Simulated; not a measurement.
Fixed-spin-moment curve of YNi2

We look at YNi2: a measured crystal structure (space group Fd-3m), with 6 atoms per cell. Source: COD entry 1538714; it may be a high-temperature, high-pressure or metastable form.

```xyz
6
Lattice="0.0000 3.5600 3.5600 3.5600 0.0000 3.5600 3.5600 3.5600 0.0000" Properties=species:S:1:pos:R:3 pbc="T T T"
Y     3.5600    3.5600    3.5600
Y     5.3400    5.3400    5.3400
Ni    0.8900    0.8900    0.8900
Ni    0.8900    2.6700    2.6700
Ni    2.6700    2.6700    0.8900
Ni    2.6700    0.8900    2.6700
```

Atoms are numbered from 1 in the order listed.

These are results of DFT, PBE, PAW, plane waves, scalar-relativistic in a development build ahead of 0.2.0, not measurements.

| Setting | Value |
| --- | --- |
| Plane-wave cutoff | 420 eV |
| k-point mesh | 6×6×6 (Γ-centred) |
| Occupations | Fermi–Dirac smearing, 0.05 eV |

Moments by site are taken inside atomic spheres; the rest lies between them.

For a metal this mesh leaves errors of several meV/atom.

The total moment of the cell is held fixed (separate Fermi levels for the two spins), shared at the start among the Ni atoms with one sign; no search for lower states follows. F is the free energy per cell, and F(lowest) that of the lowest run, the runs with a free moment included. A row is the solution that its start led to, not a proven minimum at that M. The run at M = 0 starts without moments and gives the spin-unpolarised solution; a state with cancelling moments wasn't tried, and may lie lower.

The run at M = 2.40 μB took 7.2 s on 2 threads of Arm Neoverse V1, on a shared host, peak memory 0.45 GiB.

```tsv
fixed M (μB/cell)	F − F(lowest) (meV/cell)	moments of Y1 Y2 Ni3 Ni4 Ni5 Ni6 (μB)
0.00	0	0.00 0.00 0.00 0.00 0.00 0.00
0.60	53	0.03 0.03 0.11 0.11 0.11 0.11
1.20	180	0.07 0.07 0.21 0.21 0.21 0.21
1.80	?	?
2.40	576	0.14 0.14 0.42 0.42 0.42 0.42
3.00	842	0.17 0.17 0.52 0.52 0.52 0.52
3.60	1149	0.21 0.21 0.63 0.63 0.63 0.63
4.20	?	?
4.80	1907	0.30 0.30 0.82 0.82 0.82 0.82
```

Problem. Fill in the row for M = 1.80 μB.

Solution. 350 meV; moments Y1 0.10, Y2 0.10, Ni3 0.31, Ni4 0.31, Ni5 0.31, Ni6 0.31 μB.

Problem. Fill in the row for M = 4.20 μB.

Solution. 1504 meV; moments Y1 0.25, Y2 0.25, Ni3 0.72, Ni4 0.72, Ni5 0.72, Ni6 0.72 μB.

With the constraint released: “parallel moments scaled by 0.1, free total moment [Ni3 0.20, Ni4 0.20, Ni5 0.20, Ni6 0.20 μB]” ends at 0.00 μB, 0 meV; “parallel moments, free total moment [Ni3 2.00, Ni4 2.00, Ni5 2.00, Ni6 2.00 μB]” ends at 0.00 μB, 0 meV.
